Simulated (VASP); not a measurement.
## GdCu under changes of volume

One of the cells (21.904 Å³/atom); the others are scaled copies at fixed shape and fractional positions:

```
CELL_PARAMETERS angstrom
3.52519 0.00000 0.00000
0.00000 3.52519 0.00000
0.00000 0.00000 3.52519
ATOMIC_POSITIONS crystal
Gd 0.50000 0.50000 0.50000
Cu 0.00000 0.00000 0.00000
```

```yaml
Program: VASP 6.6.1
Functional: PBE
Potentials_or_basis: VASP PAW PBE potentials, release 64 (Gd, Cu)
Cutoff: 520 eV
k_mesh: 8 × 8 × 8
Occupations: fermi-dirac, width 0.05 eV
Spin: collinear spin, ferromagnetic start
Starting_moments: "[7.0, 0.6] μB"
```

| volume (Å³/atom) | energy over the lowest point (meV/atom) | pressure (GPa) |
| --- | --- | --- |
| 20.186 | 23.27 | 5.2 |
| 20.615 | 11.31 | 3.5 |
| 21.045 | 3.71 | 2.0 |
| 21.904 | 0.00 | -0.7 |
| 22.333 | ? | ? |
| 22.763 | 9.18 | -2.8 |

Question: What does the run at 22.333 Å³/atom give?

Answer: Energy over the lowest point 3.14 meV/atom; pressure -1.8 GPa.

Worked out: A Birch-Murnaghan fit of order 3 (a polynomial in V^(-2/3)) to the other rows has its minimum at 21.70 Å³/atom with B0 = V·E''(V) = 64 GPa and B' = 4.2. It gives 3.13 meV/atom at 22.333 Å³/atom, against the run's 3.14, and -dE/dV = -1.7 GPa, against -1.8.

Energies are extrapolated to zero smearing.

Caveats: without U or exact exchange the f levels are misplaced, which can close gaps and shift moments and volumes.

Time and hardware: 6 timed runs behind this (PBE equation of state; inputs of 2 atoms) took 88 s to 2.1 min of wall time each (median 1.9 min), on one MPI rank of Intel Xeon Platinum 8488C (Sapphire Rapids). Launch command: `mpirun -np 1 vasp_std > vasp.out`. The hosts were shared, so the times are rough.
